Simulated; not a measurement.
Free-standing chains of the atoms of AlP, named by their start (strip: triangular double chain, ladder: square double chain); atoms and period are relaxed, and energies count from relaxed bulk AlP (F-43m, 20.87 Å³/atom, gap on the mesh 1.63 eV).

The calculation used an electronic-structure code, DFT PBE, scalar-relativistic, plane waves, PAW.

Settings: cutoff 420 eV, Γ-centred mesh 1×1×28 on the computed 2-atom cell, Gaussian smearing of 0.05 eV; collinear spin from starting moments 0.5 0.5 μB.

Start (strip chain):

```
Al P
1.0
    10.90000    0.00000    0.00000
     0.00000    9.30000    0.00000
     0.00000    0.00000    2.27483
Al P
1 1
Direct
  0.41140 0.50000 0.00000
  0.58860 0.50000 0.50000
```

Q: What does the relaxation give?

A: The free energy falls by 253 meV/atom.

```
excess energy (eV per host atom) : 1.478
period (Å)                       : 2.500
gap on the mesh (eV)             : 0
size of the moment (μB per cell) : 0.00
```

Relaxed structure:
```
Al P
1.0
    10.90000    0.00000    0.00000
     0.00000    9.30000    0.00000
     0.00000    0.00000    2.49990
Al P
1 1
Direct
  0.40577 0.50000 0.00000
  0.59423 0.50000 0.50000
```

Each run keeps its start's symmetry and one magnetic start, so lower states can exist.

The run took 70 s on 2 threads of Arm Neoverse V2 (shared host), peak memory 0.48 GiB.